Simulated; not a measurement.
Ionic part of the dielectric constant of CsI at 3 GPa, mode by mode

Theory: DFT PBEsol, scalar-relativistic, plane waves, PAW. Settings: 420 eV plane-wave cutoff, Γ-centred 6×6×6 mesh, fixed occupations. No spin polarisation. Phonons by linear response, acoustic sum rule imposed.

The structure is cubic, space group Fm-3m (No. 225). The conventional cell has a = 7.187 Å, b = 7.187 Å, c = 7.187 Å, α = 90.00°, β = 90.00°, γ = 90.00°. Cs (site symmetry m-3m) has 6 I at 3.59 Å as nearest neighbours. I (site symmetry m-3m) is surrounded by 6 Cs at 3.59 Å.

Spin–orbit coupling is left out, which matters for heavy elements.

The primitive cell has V = 92.82 Å³ and ε∞,xx = 3.262. Each polar mode adds Δε = (4.92064×10⁷/V)·S/ν² along x, with S its oscillator strength in e²/amu, ν in cm⁻¹ and V in Å³.

Task: From these modes, find each Δε and ε0,xx.
```json
{"ν (cm⁻¹)": "92.5", "S_xx (e²/amu)": "0.02225"}
```

Result:
```csv
ν (cm⁻¹),Δε
92.5,1.38
```

The sum is 1.379, so ε0,xx = 4.64; the run's tensor has 4.64.

Task: Where do the longitudinal modes lie for a wave vector along x?

Result: At 110 cm⁻¹. The Lyddane–Sachs–Teller product Π(ν_LO/ν_TO)² = 1.42 matches ε0/ε∞ = 1.42.

This rock-salt form isn't the usual stable structure of the compound at low pressure.

Time and hardware: the PBEsol phonon run behind this needed 55 s (wall time) on one thread (processor not recorded). The program was a development build.
